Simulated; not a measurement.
# ZrO2 (P2_1/c): a series of runs, part 2 of 2

The steps go on from the part before.

## 4. Single point, exchange-only PBE, 11.03 Å³/atom (volume scaled by 0.94)

Input file input.yaml:

```yaml
crystal:
  lattice:
    - [5.0435949979, 0.0, 0.0]
    - [0.0, 5.0961008134, 0.0]
    - [-0.8304556868, 0.0, 5.1478805149]
  atoms:
    - { symbol: Zr, position: [0.2762, 0.4603, 0.709] }
    - { symbol: Zr, position: [0.7238, 0.9603, 0.791] }
    - { symbol: Zr, position: [0.7238, 0.5397, 0.291] }
    - { symbol: Zr, position: [0.2762, 0.0397, 0.209] }
    - { symbol: O, position: [0.0694, 0.1685, 0.8463] }
    - { symbol: O, position: [0.9306, 0.6685, 0.6537] }
    - { symbol: O, position: [0.9306, 0.8315, 0.1537] }
    - { symbol: O, position: [0.0694, 0.3315, 0.3463] }
    - { symbol: O, position: [0.449, 0.7441, 0.9792] }
    - { symbol: O, position: [0.551, 0.2441, 0.5208] }
    - { symbol: O, position: [0.551, 0.2559, 0.0208] }
    - { symbol: O, position: [0.449, 0.7559, 0.4792] }
hamiltonian:
  xc: { exchange: pbe, correlation: none }
  pseudopotentials: { kind: paw }
kpoints:
  mp_grid: { grid: [5, 5, 5] }
scf:
  occupations: { method: fermi_dirac, width: 0.05 }
output:
  forces: true
  stress: true
  eigenvalues: true
  write_density: true
  write_potential: true
  elf: true
  volumetric_format: npy
```

Potentials or basis: built-in PAW.

Launch:

```bash
dft run input.yaml --threads 2 --pin off --max-ram 5120MiB --backend cpu --events-out ev --progress --plain --runs-dir out
```

Standard output:

```text
Warning: RAYON_NUM_THREADS=2 ignored (pool sized by the plan → 2); use --threads N
Engine: dft, aarch64-unknown-linux-gnu
Pseudopotentials: kind: paw
Pseudopotential: Zr, paw, valence charge 12, recommended cutoff 420 eV (normal), Zr.paw
Pseudopotential: O, paw, valence charge 6, recommended cutoff 420 eV (normal), O.paw
Functional definition: unnamed
  exchange = pbe_x
  correlation = 0
Crystal: 12 atoms, lattice volume = 132.314 Å³
Basis set: ecut = 420 eV, 2571 PW (Γ), exchange–correlation on 72×72×72 points (8 copies of the dense FFT grid, shifted against one another)
Bands: 60, of which v1, the nominal top of the filled ones, is band 48 counted from 1 (47 counted from 0)
Symmetry: 4 space group operations
Space group: P21/c (ITA 14), of the structure as read, at distance tolerance 5.1e-5 Å
k-points: 39 of 125
Non-local potential: Zr, projectors of the file, l = 0: 3, l = 1: 2, l = 2: 2, l = 3: 2
Non-local potential: O, projectors of the file, l = 0: 2, l = 1: 2, l = 2: 1
PAW form: soft (Blöchl's): semilocal exchange-correlation on the pseudo side does not see the compensation charge
PAW frozen core: Zr, regenerated for the run's functional, and the local potential with it (the file was generated under x = pbe(κ = 0.804, μ = 0.2195149727645171), c = pbe(β = 0.06672455060314922))
[... 30 lines left out ...]
  E_paw        = -12899.246284  (= ΣΔE_a)
  E_vpaw       = -582.834910  (= ΣTr[D̂ρ^β])
  E_aug_tail   = 0.020506  (compensation charges beyond the density's cutoff)
  E_ewald      = -7181.798750
  E_core_change = 0.433495  (= ΣΔE_core)
  E_smearing   = -0.000000  (= −TS)
  E_closure    = 0.000000  (closes the sum)
  Σ components = -21011.099868   (vs F -21011.099868, Δ=0.00e0)
--- Forces (eV/Å), atoms counted from 1 ---
  atom   1  Zr     0.39472255     0.13827411     0.44498408
  atom   2  Zr    -0.39472255     0.13827411    -0.44498408
  atom   3  Zr    -0.39472255    -0.13827411    -0.44498408
  atom   4  Zr     0.39472255    -0.13827411     0.44498408
  atom   5  O     -0.14587101     0.06168168    -0.41957713
  atom   6  O      0.14587101     0.06168168     0.41957713
  atom   7  O      0.14587101    -0.06168168     0.41957713
  atom   8  O     -0.14587101    -0.06168168    -0.41957713
  atom   9  O     -0.49506708    -0.14465523     0.06199131
  atom  10  O      0.49506708    -0.14465523    -0.06199131
  atom  11  O      0.49506708     0.14465523    -0.06199131
  atom  12  O     -0.49506708     0.14465523     0.06199131
  max |Σ_I F_I| component: 1.11e-16 eV/Å
--- Stress (GPa, compression-positive) ---
       44.267134       0.000000       1.728288
        0.000000      44.711843       0.000000
        1.728288       0.000000      42.855741
  P = ⅓ Tr σ = 43.9449 GPa (439.449 kbar)
--- Band table (eV; the first three rows and the last of 39) ---
  k-point 0: bands = ["-34.1788", "-34.0949", "-34.0840", "-34.0839", "-13.0430", "-12.9749", "-12.9609", "-12.5176", "-12.4157", "-12.3402", "-12.2666", "-12.2268", "-12.1839", "-12.1300", "-12.0870", "-11.9919", "-4.7234", "-3.7266", "-3.5384", "-3.3856", "-2.7731", "-2.5934", "-2.3163", "-2.1918", "7.7878", "7.8363", "8.2815", "8.4518", "8.5096", "8.8110", "9.7801", "9.9018", "10.1969", "10.3974", "10.4431", "10.4684", "11.1584", "11.1643", "11.1817", "11.2608", "11.3726", "11.8198", "11.9468", "12.2298", "12.4055", "12.5810", "12.8614", "13.0041", "17.3654", "17.7687", "18.0422", "18.3682", "18.4543", "18.8913", "19.0023", "19.3564", "19.3743", "20.0490", "20.0828", "20.2031"]
  k-point 1: bands = ["-34.1707", "-34.1020", "-34.0848", "-34.0842", "-12.9979", "-12.9279", "-12.8884", "-12.5713", "-12.4928", "-12.2973", "-12.2607", "-12.2563", "-12.1907", "-12.1308", "-12.0985", "-12.0713", "-4.5353", "-3.6716", "-3.5120", "-3.3215", "-2.8223", "-2.6984", "-2.4335", "-2.2496", "7.9316", "7.9909", "8.3882", "8.5574", "8.7319", "9.0054", "9.6342", "9.8627", "9.9906", "10.2965", "10.4181", "10.6372", "10.7475", "11.0149", "11.0792", "11.3951", "11.4796", "11.6337", "11.8853", "12.1815", "12.3655", "12.5484", "12.7282", "12.8457", "17.4212", "17.7769", "17.8478", "18.3240", "18.6985", "18.9086", "19.1886", "19.2974", "19.5664", "19.7402", "20.2036", "20.5137"]
  k-point 2: bands = ["-34.1493", "-34.1229", "-34.0850", "-34.0846", "-12.8690", "-12.8135", "-12.7355", "-12.6681", "-12.6336", "-12.4106", "-12.2450", "-12.2263", "-12.2209", "-12.1846", "-12.1264", "-12.1229", "-4.0587", "-3.5415", "-3.5238", "-3.4595", "-2.8411", "-2.6933", "-2.6746", "-2.4449", "8.2053", "8.4362", "8.5846", "8.8100", "9.2540", "9.3004", "9.4673", "9.5310", "9.5920", "10.2199", "10.2398", "10.3957", "10.5252", "10.8909", "10.9164", "11.3840", "11.4376", "11.6403", "11.6726", "12.1893", "12.2964", "12.4311", "12.5340", "12.6267", "17.5464", "17.6971", "17.8736", "18.0490", "18.9349", "18.9424", "19.4157", "19.4649", "19.6251", "19.6574", "20.2874", "20.4767"]
  k-point 38: bands = ["-34.1354", "-34.1215", "-34.0946", "-34.0900", "-12.9643", "-12.9224", "-12.8322", "-12.7463", "-12.4892", "-12.3587", "-12.2677", "-12.2202", "-12.1520", "-12.1292", "-12.0931", "-12.0661", "-4.0136", "-3.7618", "-3.5241", "-3.4481", "-2.8163", "-2.7542", "-2.4577", "-2.4166", "8.3936", "8.5502", "8.7487", "8.8283", "8.9173", "9.2461", "9.4052", "9.4374", "9.8089", "10.2164", "10.3492", "10.6402", "10.7139", "10.7887", "11.1385", "11.3985", "11.4307", "11.7625", "11.8084", "11.8583", "12.0912", "12.1954", "12.2779", "12.3855", "17.5279", "17.6717", "17.9512", "18.2101", "18.7014", "18.7355", "18.9275", "19.0737", "19.3535", "19.5812", "20.1859", "20.4727"]
```

v_z.tsv:

```text
# z_ang	v_es[eV]	v_tot[eV]
# format = dft-planar-average/11
# xc	{"exchange":"pbe","correlation":"none","exx":null}
# density_cutoff_ev	1680
# datasets	Zr=:simpson_from_first_knot:soft:shift=360919	O=:simpson_from_first_knot:soft:shift=109565
# lattice	5.043594998	0.000000000	0.000000000
# lattice	0.000000000	5.096100813	0.000000000
# lattice	-0.830455687	0.000000000	5.147880515
# sites	12
# site	40	0.804247856	2.345735204	3.649847285
# site	40	2.993663611	4.893785611	4.071973487
# site	40	3.408891455	2.750365609	1.498033230
# site	40	1.219475700	0.202315202	1.075907028
# site	8	-0.352789155	0.858692987	4.356651280
# site	8	4.150700623	3.406743394	3.365169493
# site	8	4.565928466	4.237407826	0.791229235
# site	8	0.062438689	1.689357420	1.782711022
# site	8	1.451391946	3.792008615	5.040804600
# site	8	2.346519522	1.243958209	2.681016172
# site	8	2.761747366	1.304092198	0.107075915
# site	8	1.866619789	3.852142605	2.466864343
0.000000	8.926332e0	-1.895935e-1
0.144845	8.762572e0	-4.021652e-1
0.289691	8.204884e0	-1.095299e0
0.434536	7.407785e0	-2.089353e0
0.579382	6.348707e0	-3.429885e0
0.724227	4.959090e0	-5.088020e0
[... 28 lines left out ...]
4.924744	8.204884e0	-1.095299e0
5.069589	8.762572e0	-4.021652e-1
```

Wall time 15 s (2 threads of Arm Neoverse V1, shared host); peak memory 0.55 GiB.

What came out:

* Free energy: -21011.0999 eV
* Pressure: 43.9 GPa
* Largest force: 0.611 eV/Å
* Band gap on the k mesh: 4.03 eV, indirect (least direct gap 4.06 eV)

Caveat: odd divisions of the mesh miss points on the zone boundary, where band edges often lie, so the gap on the mesh can be too wide; the pressure holds a Pulay correction of +0.8 GPa for the finite cutoff; the PAW data sets come from PBE, with cores solved anew for the run's functional, which leaves a small shift of forces and pressure.

## 5. Single point, exchange-only PBE, 11.26 Å³/atom (volume scaled by 0.96)

Edit input.yaml of step 4 so:

```diff
@@ -2,5 +2,5 @@
   lattice:
-    - [5.0435949979, 0.0, 0.0]
-    - [0.0, 5.0961008134, 0.0]
-    - [-0.8304556868, 0.0, 5.1478805149]
+    - [5.0791144428, 0.0, 0.0]
+    - [0.0, 5.1319900297, 0.0]
+    - [-0.836304159, 0.0, 5.184134389]
   atoms:
@@ -29,5 +29 @@
   eigenvalues: true
-  write_density: true
-  write_potential: true
-  elf: true
-  volumetric_format: npy
```

Launch:

```bash
dft run input.yaml --threads 2 --pin off --max-ram 5120MiB --backend cpu --events-out ev --progress --plain --runs-dir out
```

Wall time 10 s (2 threads of Arm Neoverse V1, shared host); peak memory 0.55 GiB.

It converged, with:

| Item | Value |
| --- | --- |
| Free energy | -21011.8089 eV |
| Pressure | 36.8 GPa |
| Largest force | 0.466 eV/Å |
| Band gap on the k mesh | 3.94 eV, indirect (least direct gap 3.99 eV) |

Caveat: odd divisions of the mesh miss points on the zone boundary, where band edges often lie, so the gap on the mesh can be too wide; the pressure holds a Pulay correction of +0.8 GPa for the finite cutoff; the PAW data sets come from PBE, with cores solved anew for the run's functional, which leaves a small shift of forces and pressure.

## 6. Single point, exchange-only PBE, 11.50 Å³/atom (volume scaled by 0.98)

Edit input.yaml of step 5 so:

```diff
@@ -2,5 +2,5 @@
   lattice:
-    - [5.0791144428, 0.0, 0.0]
-    - [0.0, 5.1319900297, 0.0]
-    - [-0.836304159, 0.0, 5.184134389]
+    - [5.1141439252, 0.0, 0.0]
+    - [0.0, 5.1673841829, 0.0]
+    - [-0.8420719561, 0.0, 5.2198881698]
   atoms:
@@ -29 +29,5 @@
   eigenvalues: true
+  write_density: true
+  write_potential: true
+  elf: true
+  volumetric_format: npy
```

Potentials or basis: built-in PAW.

Launch:

```bash
dft run input.yaml --threads 2 --pin off --max-ram 5120MiB --backend cpu --events-out ev --progress --plain --runs-dir out
```

It took 15 s on 2 threads of Arm Neoverse V1, shared host; peak memory 0.56 GiB.

It converged, with:

```
Free energy            : -21012.3986 eV
Pressure               : 30.4 GPa
Largest force          : 0.361 eV/Å
Band gap on the k mesh : 3.86 eV, indirect (least direct gap 3.91 eV)
```

Caveat: odd divisions of the mesh miss points on the zone boundary, where band edges often lie, so the gap on the mesh can be too wide; the pressure holds a Pulay correction of +0.8 GPa for the finite cutoff; the PAW data sets come from PBE, with cores solved anew for the run's functional, which leaves a small shift of forces and pressure.

## 7. Single point, exchange-only PBE, 11.73 Å³/atom

Edit input.yaml of step 6 so:

```diff
@@ -2,5 +2,5 @@
   lattice:
-    - [5.1141439252, 0.0, 0.0]
-    - [0.0, 5.1673841829, 0.0]
-    - [-0.8420719561, 0.0, 5.2198881698]
+    - [5.1487, 0.0, 0.0]
+    - [0.0, 5.2023, 0.0]
+    - [-0.8477618041, 0.0, 5.2551587544]
   atoms:
@@ -29,5 +29 @@
   eigenvalues: true
-  write_density: true
-  write_potential: true
-  elf: true
-  volumetric_format: npy
```

Launch:

```bash
dft run input.yaml --threads 2 --pin off --max-ram 5120MiB --backend cpu --events-out ev --progress --plain --runs-dir out
```

Wall time 11 s (2 threads of Arm Neoverse V1, shared host); peak memory 0.56 GiB.

Results (log left out):

- Free energy: -21012.8808 eV
- Pressure: 24.5 GPa
- Largest force: 0.293 eV/Å
- Band gap on the k mesh: 3.78 eV, indirect (least direct gap 3.84 eV)

Caveat: odd divisions of the mesh miss points on the zone boundary, where band edges often lie, so the gap on the mesh can be too wide; the pressure holds a Pulay correction of +0.7 GPa for the finite cutoff; the PAW data sets come from PBE, with cores solved anew for the run's functional, which leaves a small shift of forces and pressure.

## 8. Single point, exchange-only PBE, 11.96 Å³/atom (volume scaled by 1.02)

Edit input.yaml of step 7 so:

```diff
@@ -2,5 +2,5 @@
   lattice:
-    - [5.1487, 0.0, 0.0]
-    - [0.0, 5.2023, 0.0]
-    - [-0.8477618041, 0.0, 5.2551587544]
+    - [5.1827983447, 0.0, 0.0]
+    - [0.0, 5.2367533219, 0.0]
+    - [-0.8533762843, 0.0, 5.2899621445]
   atoms:
@@ -29 +29,5 @@
   eigenvalues: true
+  write_density: true
+  write_potential: true
+  elf: true
+  volumetric_format: npy
```

Launch:

```bash
dft run input.yaml --threads 2 --pin off --max-ram 5120MiB --backend cpu --events-out ev --progress --plain --runs-dir out
```

Run time: 15 s. Hardware: 2 threads of Arm Neoverse V1, shared host; peak memory 0.57 GiB.

The run converged. Its results:

```yaml
Free_energy: -21013.2647 eV
Pressure: 19.2 GPa
Largest_force: 0.236 eV/Å
Band_gap_on_the_k_mesh: 3.71 eV, indirect (least direct gap 3.76 eV)
```

Caveat: odd divisions of the mesh miss points on the zone boundary, where band edges often lie, so the gap on the mesh can be too wide; the pressure holds a Pulay correction of +0.7 GPa for the finite cutoff; the PAW data sets come from PBE, with cores solved anew for the run's functional, which leaves a small shift of forces and pressure.

## 9. Single point, exchange-only PBE, 12.20 Å³/atom (volume scaled by 1.04)

Edit input.yaml of step 8 so:

```diff
@@ -2,5 +2,5 @@
   lattice:
-    - [5.1827983447, 0.0, 0.0]
-    - [0.0, 5.2367533219, 0.0]
-    - [-0.8533762843, 0.0, 5.2899621445]
+    - [5.2164538224, 0.0, 0.0]
+    - [0.0, 5.2707591665, 0.0]
+    - [-0.858917844, 0.0, 5.3243135106]
   atoms:
```

Potentials or basis: built-in PAW.

Launch:

```bash
dft run input.yaml --threads 2 --pin off --max-ram 5120MiB --backend cpu --events-out ev --progress --plain --runs-dir out
```

Wall time 16 s (2 threads of Arm Neoverse V1, shared host); peak memory 0.58 GiB.

Results (log left out):

| Item | Value |
| --- | --- |
| Free energy | -21013.5594 eV |
| Pressure | 14.4 GPa |
| Largest force | 0.193 eV/Å |
| Band gap on the k mesh | 3.63 eV, indirect (least direct gap 3.69 eV) |

Caveat: odd divisions of the mesh miss points on the zone boundary, where band edges often lie, so the gap on the mesh can be too wide; the pressure holds a Pulay correction of +0.7 GPa for the finite cutoff; the PAW data sets come from PBE, with cores solved anew for the run's functional, which leaves a small shift of forces and pressure.

## 10. Single point, exchange-only PBE, 12.43 Å³/atom (volume scaled by 1.06)

Edit input.yaml of step 9 so:

```diff
@@ -2,5 +2,5 @@
   lattice:
-    - [5.2164538224, 0.0, 0.0]
-    - [0.0, 5.2707591665, 0.0]
-    - [-0.858917844, 0.0, 5.3243135106]
+    - [5.2496805388, 0.0, 0.0]
+    - [0.0, 5.3043317861, 0.0]
+    - [-0.8643888058, 0.0, 5.3582272499]
   atoms:
@@ -29,5 +29 @@
   eigenvalues: true
-  write_density: true
-  write_potential: true
-  elf: true
-  volumetric_format: npy
```

Launch:

```bash
dft run input.yaml --threads 2 --pin off --max-ram 5120MiB --backend cpu --events-out ev --progress --plain --runs-dir out
```

Run time: 12 s. Hardware: 2 threads of Arm Neoverse V1, shared host; peak memory 0.58 GiB.

Results (log left out):

```
Free energy            : -21013.7735 eV
Pressure               : 10.0 GPa
Largest force          : 0.233 eV/Å
Band gap on the k mesh : 3.56 eV, indirect (least direct gap 3.62 eV)
```

Caveat: odd divisions of the mesh miss points on the zone boundary, where band edges often lie, so the gap on the mesh can be too wide; the pressure holds a Pulay correction of +0.7 GPa for the finite cutoff; the PAW data sets come from PBE, with cores solved anew for the run's functional, which leaves a small shift of forces and pressure.

## 11. Equation of state, exchange-only PBE

No new run: the results of the series are fitted here.

Results:

```yaml
Equilibrium_volume: "13.07 Å³/atom (rough: see the caveat)"
Bulk_modulus_at_fixed_shape_and_positions: 181 GPa (rough)
```

Energy against volume, from the lowest point:
```csv
volume (Å³/atom),energy (meV/atom)
11.026,222.80
11.261,163.71
11.495,114.57
11.730,74.39
11.965,42.40
12.199,17.84
12.434,0.00
```

Caveat: the potentials were made for another functional, which shifts forces and pressure; the minimum lies near or beyond the end of the volumes run; the cell was scaled at fixed shape and fractional positions, which overstates the stiffness of a crystal with free parameters, most of all of layers and chains.

## 12. Overview

| task | level | points for each segment of the path | gap on the mesh (eV) | pressure (GPa) | largest force (eV/Å) |
| --- | --- | --- | --- | --- | --- |
| band structure | PBE | 10 | 3.69 | 4.9 | 0.14 |
| band structure | RPBE | 10 | 3.75 | 9.2 | 0.15 |
| equation of state | exchange-only PBE | - | - | - | - |

Alike in all rows: potentials or basis built-in PAW; no spin polarisation; cell as given; k mesh 5 × 5 × 5; cutoff (eV) 420; smearing fermi-dirac 0.05 eV.

Caveats: the PAW data sets come from PBE, with cores solved anew for the run's functional, which leaves a small shift of forces and pressure (some runs); the potentials were made for another functional, which shifts forces and pressure (some runs); the minimum lies near or beyond the end of the volumes run (some runs); the cell was scaled at fixed shape and fractional positions, which overstates the stiffness of a crystal with free parameters, most of all of layers and chains (some runs).

Absolute energies hang on the potentials; compare differences alone.

## 13. How close it comes

Step 2. Measured gap of ZrO2: 5.83 eV (direct; quoted in “The Role of Oxygen Vacancies in Phase Transition and the Optical Absorption Properties within Nanocrystalline ZrO2”, 2024, pmc:11173411). This calculation gives 3.67 eV (-2.16 eV). Spin-orbit coupling on Zr is left out. The value is that of PBE, without temperature or zero-point motion. Semilocal functionals fall short of measured gaps as a rule.

Step 3. Against the measured gap of ZrO2, 5.83 eV (direct; quoted in “The Role of Oxygen Vacancies in Phase Transition and the Optical Absorption Properties within Nanocrystalline ZrO2”, 2024, pmc:11173411), the calculated 3.73 eV is off by -2.10 eV. Spin-orbit coupling on Zr is left out. The value is that of RPBE, without temperature or zero-point motion. Semilocal functionals fall short of measured gaps as a rule.
